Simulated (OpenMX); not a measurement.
## TiSe2 under changes of volume

One of the cells (21.671 Å³/atom); the others are scaled copies at fixed shape and fractional positions:

```xyz
3
Lattice="3.5360 0.0000 0.0000 -1.7680 3.0623 0.0000 0.0000 0.0000 6.0040" Properties=species:S:1:pos:R:3 pbc="T T T"
Se    1.7680    1.0208    4.4718
Se    0.0000    2.0415    1.5322
Ti    0.0000    0.0000    0.0000
```

| Property | Result |
| --- | --- |
| Program | OpenMX 3.8.5 |
| Functional | PBE |
| Potentials or basis | OpenMX 2013 PBE set, Se7.0-s3p2d2, Ti7.0-s3p2d2, fixed grid of 36 × 36 × 72 points |
| k mesh | 9 × 9 × 5 |
| Occupations | fermi-dirac, width 0.05 eV |
| Spin | no spin polarisation |

| volume (Å³/atom) | energy over the lowest point (meV/atom) | largest force (eV/Å) |
| --- | --- | --- |
| 20.371 | 29.79 | 0.949 |
| 20.804 | 14.53 | 0.702 |
| 21.237 | ? | ? |
| 21.671 | 0.15 | 0.252 |
| 22.104 | 0.00 | 0.053 |
| 22.538 | 3.89 | 0.135 |
| 22.971 | 11.40 | 0.311 |

**Question.** What does the run at 21.237 Å³/atom give?

**Answer.** Energy over the lowest point 4.84 meV/atom; largest force 0.470 eV/Å.

Worked out: A Birch-Murnaghan fit of order 3 (a polynomial in V^(-2/3)) to the other rows has its minimum at 21.90 Å³/atom with B0 = V·E''(V) = 79 GPa and B' = 4.4 at fixed shape and positions, which overstates the stiffness. It gives 4.84 meV/atom at 21.237 Å³/atom, against the run's 4.84.

Energies are extrapolated to zero smearing.

Caveats: this functional lacks dispersion, which binds the layers, so the pressure and a relaxed spacing across them are unreliable; the basis of atomic orbitals isn't converged, which shifts pressures, moduli and gaps.

Timing: 7 timed runs behind this (PBE single point; inputs of 3 atoms) needed 2.1 to 2.5 min of wall time each (median 2.2 min), on one thread of Intel Xeon 6975P-C (Granite Rapids). Launch command: `openmx TiSe2.dat -nt 1 > TiSe2.std`. The hosts were shared with other jobs.
